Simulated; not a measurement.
The following input was run with an electronic-structure code.

```yaml
crystal:
  lattice:
    - [7.7929342729, 0.0, 0.0]
    - [-3.8964671365, 6.7488790504, 0.0]
    - [0.0, 0.0, 28.9328302365]
  atoms:
    - { symbol: F, position: [0.5, 0.5, 0.2765025037] }
    - { symbol: F, position: [0.5, 0.0, 0.2765025037] }
    - { symbol: F, position: [0.0, 0.5, 0.2765025037] }
    - { symbol: F, position: [0.0, 0.0, 0.2765025037] }
    - { symbol: Ca, position: [0.3333333333, 0.1666666667, 0.3039924871] }
    - { symbol: Ca, position: [0.3333333333, 0.6666666667, 0.3039924871] }
    - { symbol: Ca, position: [0.8333333333, 0.1666666667, 0.3039924871] }
    - { symbol: Ca, position: [0.8333333333, 0.6666666667, 0.3039924871] }
    - { symbol: F, position: [0.6666666667, 0.3333333333, 0.3314824705] }
    - { symbol: F, position: [0.6666666667, 0.8333333333, 0.3314824705] }
    - { symbol: F, position: [0.1666666667, 0.3333333333, 0.3314824705] }
    - { symbol: F, position: [0.1666666667, 0.8333333333, 0.3314824705] }
    - { symbol: F, position: [0.8333333333, 0.6666666667, 0.3864624374] }
    - { symbol: F, position: [0.8333333333, 0.1666666667, 0.3864624374] }
    - { symbol: F, position: [0.3333333333, 0.6666666667, 0.3864624374] }
    - { symbol: F, position: [0.3333333333, 0.1666666667, 0.3864624374] }
    - { symbol: Ca, position: [0.6666666667, 0.3333333333, 0.4138801974] }
    - { symbol: Ca, position: [0.6666666667, 0.8333333333, 0.4138801974] }
    - { symbol: Ca, position: [0.1666666667, 0.3333333333, 0.4138801974] }
    - { symbol: Ca, position: [0.1666666667, 0.8333333333, 0.4138801974] }
    - { symbol: F, position: [0.0, 0.5, 0.4415809393] }
    - { symbol: F, position: [0.0, 0.0, 0.4415809393] }
    - { symbol: F, position: [0.5, 0.5, 0.4415809393] }
    - { symbol: F, position: [0.5, 0.0, 0.4415809393] }
    - { symbol: F, position: [0.1666666667, 0.8333333333, 0.4958959922] }
    - { symbol: F, position: [0.1666666667, 0.3333333333, 0.4958959922] }
    - { symbol: F, position: [0.6666666667, 0.8333333333, 0.4958959922] }
    - { symbol: F, position: [0.6666666667, 0.3333333333, 0.4958959922] }
    - { symbol: Ca, position: [0.0, 0.5, 0.5235174342] }
    - { symbol: Ca, position: [0.0, 0.0, 0.5235174342] }
    - { symbol: Ca, position: [0.5, 0.5, 0.5235174342] }
    - { symbol: Ca, position: [0.5, 0.0, 0.5235174342] }
    - { symbol: F, position: [0.3333333333, 0.6666666667, 0.5516247433] }
    - { symbol: F, position: [0.3333333333, 0.1666666667, 0.5516247433] }
    - { symbol: F, position: [0.8333333333, 0.6666666667, 0.5516247433] }
    - { symbol: F, position: [0.8333333333, 0.1666666667, 0.5516247433] }
    - { symbol: C, position: [0.0428634753, 0.0571149739, 0.6956687226] }
    - { symbol: C, position: [0.1238031914, 0.2762183594, 0.6956687226] }
    - { symbol: C, position: [0.0954404068, 0.318439301, 0.6460192418] }
    - { symbol: O, position: [0.0833333333, 0.1666666667, 0.617294088] }
    - { symbol: C, position: [0.0712262599, 0.0148940323, 0.6460192418] }
    - { symbol: H, position: [0.1235580524, 0.0129966361, 0.7202636203] }
    - { symbol: H, position: [-0.1177179901, -0.0210252045, 0.7043716389] }
    - { symbol: H, position: [0.043123364, 0.3203452966, 0.7202636203] }
    - { symbol: H, position: [0.2843846568, 0.3543585379, 0.7043681827] }
    - { symbol: H, position: [0.2208023964, 0.4635625737, 0.6347863276] }
    - { symbol: H, position: [-0.0442422437, 0.3232291653, 0.642753056] }
    - { symbol: H, position: [0.2109089103, 0.010104168, 0.6427495997] }
    - { symbol: H, position: [-0.0541371437, -0.1302171738, 0.6347863276] }
basis:
  ecutwfc: 420
kpoints:
  mp_grid: { grid: [2, 2, 1] }
hamiltonian:
  xc: pbe
scf:
  occupations: { method: gaussian, width: 0.05 }
output:
  forces: true
  eigenvalues: true
relax:
  adjacent_minimum: "off"
  f_tol: 0.04
  max_steps: 100
  constraints: [{ sites: [0, 1, 2, 3, 4, 5, 6, 7, 8, 9, 10, 11, 12, 13, 14, 15] }]
efield:
  axis: 3
  dipole_correction: true
  ramp_width: 0.04
```

Run as
```bash
dft run input.yaml --threads 4 --pin off --max-ram 10240MiB --backend cpu --events-out ev --progress --plain --runs-dir out
```

Theory: DFT PBE, scalar-relativistic, plane waves, PAW.

From the run's log, abridged (final results; tables in files aren't shown):

```
SCF converged after 9 iterations
Free energy (F): -42974.342113 eV
Harris-Foulkes:  -42974.342113 eV  (|F-HF|=2.04e-10)
Internal energy: -42974.342113 eV  (E = F + TS)
E sigma→0 (E₀):  -42974.342113 eV
Fermi energy:    0.097211 eV
Dipole field:    D = 0.041182 V/Å  (p = 0.346310 e·Å, saw-weighted, corrected)
Work function:   Φ+ = 3.2026 eV   Φ− = 4.3941 eV
Levels:          The Fermi level and band energies are counted from a zero that moves with the ramp; work functions are not
--- Per-component energies (eV) ---
  E_band       = -4452.791279
  E_kinetic    = 8954.407944
  E_local      = -340516.218212  (includes V_loc(G=0)·N_el)
  E_nonlocal   = 2687.936659
  E_hartree    = 165891.533775
  E_xc         = -3919.773230
  E_vxc        = -4958.611256  (∫ρ·V_xc dr)
  E_paw        = -15671.423529  (= ΣΔE_a)
  E_vpaw       = -2426.740593  (= ΣTr[D̂ρ^β])
  E_aug_tail   = 0.040448  (compensation charges beyond the density's cutoff)
  E_efield     = 0.007131  (sawtooth field / dipole correction)
  E_vefield    = 23.326435  (∫n·V_field dr)
  E_ewald      = 139599.146901
  E_smearing   =  0.000000  (= −TS)
--- Forces (eV/Å), atoms counted from 1 ---
  atom   1  F      0.00829005    -0.00522650    -0.06765792
  atom   2  F     -0.00054282     0.00970127    -0.06769904
  atom   3  F     -0.00829326    -0.00460094    -0.06775653
  atom   4  F      0.00054339     0.00013022    -0.06863963
  atom   5  Ca    -0.01767712    -0.01012919     0.08138115
  atom   6  Ca     0.00020483     0.00001940     0.14061840
  atom   7  Ca     0.01783521    -0.01069726     0.08694917
  atom   8  Ca    -0.00046542     0.02089071     0.08527408
  atom   9  F     -0.00164057    -0.00011545     0.01357676
  atom  10  F      0.01402416     0.00770067     0.05134598
  atom  11  F      0.00171292    -0.01718733     0.05162723
  atom  12  F     -0.01459097     0.00992010     0.05239931
  atom  13  F      0.00415717    -0.01480590    -0.07130227
  atom  14  F     -0.01362416     0.01198682    -0.07113484
  atom  15  F     -0.00625298     0.00024665    -0.09228864
  atom  16  F      0.01041806     0.00590539    -0.06646749
  atom  17  Ca    -0.00125756    -0.00742262     0.00062148
  atom  18  Ca    -0.00202733     0.00439446     0.00248721
  atom  19  Ca     0.00033211    -0.00290628    -0.00330891
  atom  20  Ca     0.00287364     0.00445610     0.00289605
  atom  21  F      0.00053775     0.00074039    -0.00111108
  atom  22  F      0.00079421    -0.00089983     0.00043480
  atom  23  F     -0.00045691    -0.00319015    -0.00023349
  atom  24  F     -0.00087282     0.00110961     0.00354816
  atom  25  F     -0.00115645    -0.00101171     0.00457328
  atom  26  F     -0.00305984     0.00433962     0.00304081
  atom  27  F     -0.00146282     0.00205985    -0.00089345
  atom  28  F      0.00629627    -0.00385764     0.01042124
  atom  29  Ca    -0.00737697    -0.00165345    -0.00901206
  atom  30  Ca     0.00198703    -0.00113556    -0.00300995
  atom  31  Ca     0.00419710     0.00008675    -0.00411710
  atom  32  Ca    -0.00085842     0.00061665    -0.00965318
  atom  33  F      0.00328450     0.00019062     0.00084830
  atom  34  F      0.00111055     0.00014094     0.00039955
  atom  35  F     -0.00039861     0.00483709     0.00901938
  atom  36  F     -0.00335309    -0.00075207     0.00161487
  atom  37  C      0.02436286    -0.00508120     0.01061426
  atom  38  C     -0.01049543     0.00348492     0.01243037
  atom  39  C     -0.00708851    -0.01413067    -0.00516772
  atom  40  O      0.00077896    -0.00168424    -0.00419904
  atom  41  C     -0.00819235     0.00711233     0.00416207
  atom  42  H     -0.02200509     0.00814201    -0.01113618
  atom  43  H      0.00664394     0.00162420    -0.00439088
  atom  44  H      0.01113020    -0.00627740    -0.01055640
  atom  45  H     -0.00117269    -0.00169827     0.00132326
  atom  46  H      0.00035774    -0.00227660     0.00129666
  atom  47  H      0.01676581    -0.00020010     0.00101155
  atom  48  H     -0.00711817     0.00139449     0.00360631
  atom  49  H      0.00280420     0.00570391     0.00203250
--- Band table (eV) ---
  k-point 0: bands = ["-39.9089", "-39.8941", "-39.8927", "-39.8711", "-39.8670", "-39.8072", "-39.7931", "-39.7706", "-39.6745", "-39.6593", "-39.6541", "-39.6508", "-23.6814", "-23.6687", "-23.6187", "-23.4813", "-23.4757", "-23.4050", "-23.4037", "-23.4003", "-23.3808", "-23.3777", "-23.3663", "-23.1463", "-23.1311", "-23.0217", "-22.9311", "-22.8063", "-22.6183", "-22.6126", "-22.6041", "-22.5870", "-22.5773", "-22.5426", "-22.4853", "-22.4409", "-22.1830", "-20.9337", "-20.9325", "-20.9080", "-20.8768", "-20.8712", "-20.8703", "-20.8314", "-20.8261", "-20.8260", "-20.8255", "-20.8118", "-20.8089", "-20.7945", "-20.7851", "-20.7488", "-20.7403", "-20.7393", "-20.6950", "-20.6883", "-20.6 ...
  k-point 1: bands = ["-39.9029", "-39.8985", "-39.8934", "-39.8720", "-39.8664", "-39.8048", "-39.7956", "-39.7711", "-39.6671", "-39.6649", "-39.6536", "-39.6533", "-23.5895", "-23.5736", "-23.5617", "-23.5000", "-23.4938", "-23.4421", "-23.4382", "-23.4168", "-23.2867", "-23.2757", "-23.2291", "-23.1794", "-23.1703", "-23.1363", "-22.9797", "-22.9392", "-22.7101", "-22.7087", "-22.6931", "-22.6682", "-22.5540", "-22.5424", "-22.5342", "-22.4772", "-22.1848", "-20.9353", "-20.9213", "-20.8562", "-20.8488", "-20.8434", "-20.8433", "-20.8340", "-20.8298", "-20.8134", "-20.7778", "-20.7735", "-20.7665", "-20.7517", "-20.7468", "-20.6781", "-20.6713", "-20.6649", "-20.6346", "-20.5829", "-20.5 ...
  k-point 2: bands = ["-39.9019", "-39.9001", "-39.8928", "-39.8720", "-39.8663", "-39.8069", "-39.7929", "-39.7718", "-39.6687", "-39.6601", "-39.6591", "-39.6509", "-23.5946", "-23.5687", "-23.5573", "-23.5081", "-23.4933", "-23.4399", "-23.4372", "-23.4169", "-23.2879", "-23.2747", "-23.2193", "-23.1846", "-23.1740", "-23.1387", "-22.9761", "-22.9403", "-22.7193", "-22.7099", "-22.7076", "-22.6279", "-22.5685", "-22.5428", "-22.5423", "-22.4698", "-22.1846", "-20.9343", "-20.9225", "-20.8554", "-20.8481", "-20.8442", "-20.8431", "-20.8379", "-20.8284", "-20.8091", "-20.7756", "-20.7672", "-20.7640", "-20.7628", "-20.7544", "-20.6727", "-20.6695", "-20.6674", "-20.6405", "-20.5820", "-20.5 ...
  k-point 3: bands = ["-39.9031", "-39.8978", "-39.8939", "-39.8720", "-39.8663", "-39.8058", "-39.7944", "-39.7714", "-39.6672", "-39.6648", "-39.6540", "-39.6529", "-23.5889", "-23.5748", "-23.5608", "-23.5025", "-23.4924", "-23.4433", "-23.4387", "-23.4143", "-23.2849", "-23.2781", "-23.2295", "-23.1794", "-23.1695", "-23.1365", "-22.9787", "-22.9401", "-22.7101", "-22.7087", "-22.6948", "-22.6651", "-22.5548", "-22.5423", "-22.5357", "-22.4759", "-22.1848", "-20.9358", "-20.9207", "-20.8565", "-20.8492", "-20.8429", "-20.8412", "-20.8356", "-20.8323", "-20.8118", "-20.7775", "-20.7688", "-20.7660", "-20.7557", "-20.7494", "-20.6747", "-20.6726", "-20.6636", "-20.6365", "-20.5821", "-20.5 ...
--- Relaxed structure (12 steps of the walk, 12 accepted, 0 SCFs on fresh bases) ---
  F+E_penalty+E_count = -42974.34211281 eV   max|allowed force component| = 2.436e-2 eV/Å
  atoms:
    - { symbol: F, position: [0.5, 0.5, 0.2765025037] }
    - { symbol: F, position: [0.5, 0.0, 0.2765025037] }
    - { symbol: F, position: [0.0, 0.5, 0.2765025037] }
    - { symbol: F, position: [0.0, 0.0, 0.2765025037] }
    - { symbol: Ca, position: [0.33333333, 0.1666666667, 0.3039924871] }
    - { symbol: Ca, position: [0.3333333333, 0.6666666667, 0.3039924871] }
    - { symbol: Ca, position: [0.83333333, 0.1666666667, 0.3039924871] }
    - { symbol: Ca, position: [0.83333333, 0.6666666667, 0.3039924871] }
    - { symbol: F, position: [0.66666666, 0.3333333333, 0.33148247] }
    - { symbol: F, position: [0.66666666, 0.8333333333, 0.33148247] }
    - { symbol: F, position: [0.16666666, 0.3333333333, 0.33148247] }
    - { symbol: F, position: [0.16666666, 0.8333333333, 0.33148247] }
    - { symbol: F, position: [0.83333333, 0.6666666667, 0.3864624374] }
    - { symbol: F, position: [0.83333333, 0.1666666667, 0.3864624374] }
    - { symbol: F, position: [0.3333333333, 0.6666666667, 0.3864624374] }
    - { symbol: F, position: [0.33333333, 0.1666666667, 0.3864624374] }
    - { symbol: Ca, position: [0.66662800, 0.33344691, 0.41317746] }
    - { symbol: Ca, position: [0.66799761, 0.83401187, 0.41410819] }
    - { symbol: Ca, position: [0.16600549, 0.33169857, 0.41410071] }
    - { symbol: Ca, position: [0.16594471, 0.83432290, 0.41410139] }
    - { symbol: F, position: [0.00275240, 0.50136860, 0.44134471] }
    - { symbol: F, position: [-0.00066711, -0.00029687, 0.44193150] }
    - { symbol: F, position: [0.49882408, 0.50170880, 0.44132210] }
    - { symbol: F, position: [0.49886644, -0.00262363, 0.44140485] }
    - { symbol: F, position: [0.16577768, 0.83593946, 0.49689251] }
    - { symbol: F, position: [0.16595251, 0.32982944, 0.49683453] }
    - { symbol: F, position: [0.66877028, 0.83422587, 0.49711767] }
    - { symbol: F, position: [0.66573107, 0.33347885, 0.49328107] }
    - { symbol: Ca, position: [-0.00079897, 0.49963087, 0.52196943] }
    - { symbol: Ca, position: [-0.00164431, -0.00040584, 0.52782454] }
    - { symbol: Ca, position: [0.50086134, 0.49913506, 0.52236985] }
    - { symbol: Ca, position: [0.50077954, 0.00187103, 0.52250307] }
    - { symbol: F, position: [0.33125885, 0.66516459, 0.55247044] }
    - { symbol: F, position: [0.34790103, 0.17415043, 0.55240266] }
    - { symbol: F, position: [0.82745292, 0.65247263, 0.55161679] }
    - { symbol: F, position: [0.82732717, 0.17532295, 0.55122280] }
    - { symbol: C, position: [0.03919077, -0.06327006, 0.69258942] }
    - { symbol: C, position: [0.12717303, 0.16180113, 0.68845903] }
    - { symbol: C, position: [0.05432346, 0.18579958, 0.64086959] }
    - { symbol: O, position: [-0.00486251, 0.00333046, 0.61577285] }
    - { symbol: C, position: [0.04676471, -0.12014185, 0.64259596] }
    - { symbol: H, position: [0.12331222, -0.10467149, 0.71605260] }
    - { symbol: H, position: [-0.11522195, -0.13520439, 0.70465669] }
    - { symbol: H, position: [0.07976677, 0.22451015, 0.71630306] }
    - { symbol: H, position: [0.28979086, 0.23665918, 0.68909709] }
    - { symbol: H, position: [0.17060551, 0.31112383, 0.62130800] }
    - { symbol: H, position: [-0.07649053, 0.20408002, 0.64285061] }
    - { symbol: H, position: [0.19724848, -0.08866018, 0.63317852] }
    - { symbol: H, position: [-0.06021169, -0.27409887, 0.63362983] }
```

The relaxation met its thresholds.

It took 5.1 min on 4 threads of Arm Neoverse V2, with other jobs on the host, peak memory 5.1 GiB.